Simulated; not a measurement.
**TlNi2S2**

Computed with an electronic-structure code (plane waves, PAW, 420 eV cutoff): PBE, scalar-relativistic, collinear spin, Γ-centred 10×10×10 mesh, 0.05 eV Gaussian smearing; PAW files: the program's generated set soft_2.

```cif
data_structure
_symmetry_space_group_name_H-M 'P 1'
_symmetry_Int_Tables_number 1
_cell_length_a 6.9966
_cell_length_b 6.9966
_cell_length_c 6.9966
_cell_angle_alpha 148.389
_cell_angle_beta 148.389
_cell_angle_gamma 45.312
_cell_volume 93.80
loop_
_atom_site_label
_atom_site_type_symbol
_atom_site_fract_x
_atom_site_fract_y
_atom_site_fract_z
_atom_site_occupancy
Tl1 Tl 0.00000 0.00000 0.00000 1
Ni1 Ni 0.75000 0.25000 0.50000 1
Ni2 Ni 0.25000 0.75000 0.50000 1
S1 S 0.34220 0.34220 0.00000 1
S2 S 0.65780 0.65780 0.00000 1
```

The chain of runs began from a cell as deposited in COD, expanded in volume.

Magnetic state: non-magnetic, site spin moments none.

Path: Γ–X–P–N–Γ–M–S | S0–Γ | X–R | G–M, with Γ = (0.000, 0.000, 0.000), X = (0.000, 0.000, 0.500), P = (0.250, 0.250, 0.250), N = (0.000, 0.500, 0.000), M = (0.500, 0.500, -0.500), S = (0.272, 0.728, -0.272), S0 = (-0.272, 0.272, 0.272), R = (-0.044, 0.044, 0.500), G = (0.500, 0.500, -0.044) in reciprocal vectors of the calculation's cell.

Task: Is it a metal or an insulator, and if it has a gap, where are the band edges on this path?

Result: A metal: bands cross the Fermi level.

Bands as a text map, energy in eV from the Fermi level (dashes), each leg drawn with the same width, + spin up, o spin down, # both:
```
  3.71 |  # #                              ###   #       #                  #
  3.43 |   #               ###    #           #   ###                   #    
  3.14 |    ##           ##   #                ##                        #   
  2.86 |    #           #      # #              #    #  #                    
  2.57 |  #  ########  # #      #              #      ##    ########## ##    
  2.29 |     #       ##          #            #  #      #             ## #   
  2.00 | #    #####     #       # ##                   # ## #########  #     
  1.71 |#          ### #  ##   #    ####     #    ###      #         ##   #  
  1.43 |      #    #######  ###         #   #        ##               #    # 
  1.14 |       ####                      ###                ##########      #
  0.86 |  #                            ########                            ##
  0.57 |###                    ##############  ###    ######              ###
  0.29 |   #                ######          ###   #####                 ###  
  0.00 |--#-#-------------###-##--------------#########----------------###---
 -0.29 |   ##            ###### ##             #####   ##             # #    
 -0.57 |###################       #############          ####################
 -0.86 |    ##           #                                            #      
 -1.14 |##   ##         #         ############           ###       ###    ###
 -1.43 |###   ######## #        #################      ############  #  #####
 -1.71 |###################################### ##############################
 -2.00 |   ###           #########            ##########              ###    
 -2.29 |    ###################                  #####      ############     
 -2.57 |    # ##############  ##                 #   ##     ##########       
 -2.86 |  ##                    ##             ##      #              ####   
 -3.14 |##                        #############         ####              ###
 -3.43 |          ######        #            ###      ##               ####  
 -3.71 |  ### ####      #   #### ##     #####   #    #  #   ###########    ##
 -4.00 | #  ##   ####### ###       #  ##         ####    ##       #####      
        Γ      X      P      N      Γ      M      SS       ΓX      RG       M
```

The calculation's cell holds 61 valence electrons, an odd number. Without magnetic order each band takes two, so one stays part-filled and the crystal must be a metal. (Only strong correlation, outside this picture, could make a Mott insulator of it.)

For elements this heavy, spin–orbit coupling would shift levels and gaps; it isn't included here.

Run time: the run behind this (5 atoms in its input, 3 SCF iterations) took 56 s of wall time on 4 threads of Arm Neoverse V2, with a peak memory of 1.6 GiB. Command: `dft run input.yaml --threads 4 --pin off --max-ram 7168MiB --backend cpu --events-out ev --progress --plain --runs-dir out`. The host was shared, and the program was a development build.
